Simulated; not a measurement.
Runs of the program on SrFe2As2. Symmetry: Fmmm, No. 69, orthorhombic system. The conventional cell has a = 5.518 Å, b = 5.578 Å, c = 12.296 Å, α = 90.00°, β = 90.00°, γ = 90.00°. Sr (site symmetry mmm) has 8 As at 3.24 to 3.27 Å and 8 Fe at 3.65 Å as nearest neighbours. Around As (site symmetry mm2) lie 4 Fe at 2.39 Å. Around Fe (site symmetry 222) lie 4 As at 2.39 Å.

```csv
spin,k mesh,gap on the mesh (eV),pressure (GPa),moment (μB),largest force (eV/Å)
"collinear, ferrimagnetic start",7 × 7 × 7,none,-5.6,0.00,1.03
"collinear, random start",7 × 7 × 7,none,-5.6,0.00,1.03
off,7 × 7 × 7,none,-9.4,-,1.71
"collinear, ferromagnetic start",7 × 7 × 7,none,-5.6,0.00,1.03
"collinear, antiferromagnetic start",7 × 7 × 7,none,-5.6,0.00,1.03
"non-collinear, random start",5 × 5 × 5,none,-5.6,0.00,(a)
```

Alike in all rows: task single point; level PBEsol; potentials or basis built-in PAW; cell as given; cutoff (eV) 420; smearing fermi-dirac 0.05 eV.

Question: Estimate the missing entries.

Answer: (a) 1.01.

Caveats: the PAW data sets come from PBE, with cores solved anew for the run's functional, which leaves a small shift of forces and pressure; forces of over 1 eV/Å show positions far from the minimum, so gaps and moduli don't describe the material at rest; the starting moments weren't kept (some runs).

A k mesh can miss the band edges, and the runs leave out spin-orbit coupling on As, Sr.

A gap of «none» marks a metal or a gap under the smearing width.

Run times: 6 timed runs behind this (PBEsol single point; inputs of 5 atoms) needed 7.5 s to 1.7 min of wall time each (median 29 s), on 2 threads of Intel Xeon 6975P-C (Granite Rapids). Launch command: `dft run input.yaml --threads 2 --pin off --max-ram 5632MiB --backend cpu --events-out ev --progress --plain --runs-dir out`. The hosts were shared with other jobs. The program was a development build.
